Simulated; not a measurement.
Runs of the program on TlI. Symmetry: Pm-3m, No. 221, cubic system. The conventional cell has a = 4.198 Å, b = 4.198 Å, c = 4.198 Å, α = 90.00°, β = 90.00°, γ = 90.00°. Tl (site symmetry m-3m) has 8 I at 3.64 Å as nearest neighbours. I (site symmetry m-3m) has 8 Tl at 3.64 Å as nearest neighbours.

| task | level | cell | cutoff (eV) | basis error allowed | gap on the mesh (eV) | pressure (GPa) | V0 of scaled cells (Å³/atom) | B0 (GPa) |
| --- | --- | --- | --- | --- | --- | --- | --- | --- |
| single point | PBEsol | atoms moved at random, drawn with an rms of 0.05 Å | 133 | 0.001 eV/atom | 1.52 | -0.9 | - | - |
| equation of state | r2SCAN | as given | - | 0.001 eV/atom | - | - | 38.25 | 20 |
| equation of state | PBEsol | as given | - | 0.0005 eV/atom | - | - | 35.42 | (a) |
| single point | PBEsol | as given | 128 | 0.001 eV/atom | 1.52 | -0.9 | - | - |

Alike in all rows: potentials or basis all-electron LAPW, scalar-relativistic; no spin polarisation; k mesh 6 × 6 × 6; smearing fermi-dirac 0.05 eV.

Problem. Fill in the values left out.

Solution. (a) 23.

Caveats: spin-orbit coupling is left out, which as a rule narrows the gap of such compounds by several tenths of an eV (some runs).

A k mesh can miss the band edges, and the runs leave out spin-orbit coupling on I, Tl.

Wall-clock times with 2 atoms in the input: PBEsol single point (2 runs), 7.7 to 52 s each on one thread of AMD EPYC 7R43 (Zen 3); r2SCAN equation of state, 43 s on one thread of Intel Xeon Platinum 8488C (Sapphire Rapids); PBEsol equation of state, 61 s on one thread of AMD EPYC 7R43 (Zen 3). The times give a sense of scale, and aren't a controlled comparison. The hosts were shared, and the program was a development build.
